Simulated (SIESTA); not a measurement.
# CuO: single point with PBE

The system is CuO.

```xyz
8
Lattice="2.3418 -1.7113 0.0000 -1.4918 -1.7113 -5.0579 2.3418 5.1339 0.0000" Properties=species:S:1:pos:R:3 pbc="T T T"
Cu    0.0059   -0.6953   -4.8382
Cu    3.1860    2.4066   -0.2196
Cu    1.5778    2.0647   -2.6395
Cu    1.6140   -0.3534   -2.4183
O    -0.0539   -1.8744   -3.5775
O     1.3289    1.3158   -4.0093
O     0.1793   -0.6038   -1.7610
O     2.5875   -0.5489   -0.7679
```

```json
{
  "Program": "SIESTA 5.4.2",
  "Task": "single point",
  "Functional": "PBE",
  "Potentials or basis": "PseudoDojo 0.4 standard (PBE files)",
  "Basis": "DZP (energy shift 0.003 Ry; two zetas on semicore shells)",
  "Grid cutoff": "800 Ry",
  "Energy shift": "0.003 Ry",
  "k mesh": "9 × 5 × 5",
  "Occupations": "fermi-dirac, width 0.05 eV",
  "Spin": "no spin polarisation"
}
```

| Property | Result |
| --- | --- |
| Pressure | 59.2 GPa |
| Largest force | 17.635 eV/Å |
| Band gap on the k mesh | none (metal or under the smearing width) |

Forces on the atoms (eV/Å):
```
Cu    3.689  -0.501   2.872
Cu    5.878  -5.765 -15.595
Cu    0.483   2.404   9.324
Cu    5.544  -0.081  -3.432
O     2.214   2.212   0.802
O    -6.144   1.798   6.975
O    -7.424  -1.873   2.771
O    -4.240   1.804  -3.721
```

Stress tensor (GPa, compression positive):
```
50.68  3.96 -3.38
 3.96 41.78 21.32
-3.38 21.32 85.19
```

Levels at points of the mesh, in eV from the Fermi level:
```
           k point  band 47  band 48  band 49  band 50  band 51  band 52  band 53  band 54
(0.00, 0.00, 0.00)    -0.59    -0.39    -0.25     0.00     0.19     0.39     0.65     4.27
```

Wall time 4.8 min on 1 thread of Arm Neoverse N1, on a shared host, peak memory 0.42 GiB.

Caveat: the pressure on the cell as given is tens of GPa; short orbitals over semicore shells can move pressures by several GPa; the basis of atomic orbitals isn't converged, which shifts pressures, moduli and gaps; the run has no spin polarisation; semilocal functionals often make such compounds metallic where correlation or magnetic order opens a gap, which also shifts bond lengths; forces of over 1 eV/Å show positions far from the minimum, so gaps and moduli don't describe the material at rest. With open d or f shells a metallic result of PBE can be an artefact of self-interaction; +U or a hybrid may open a gap.
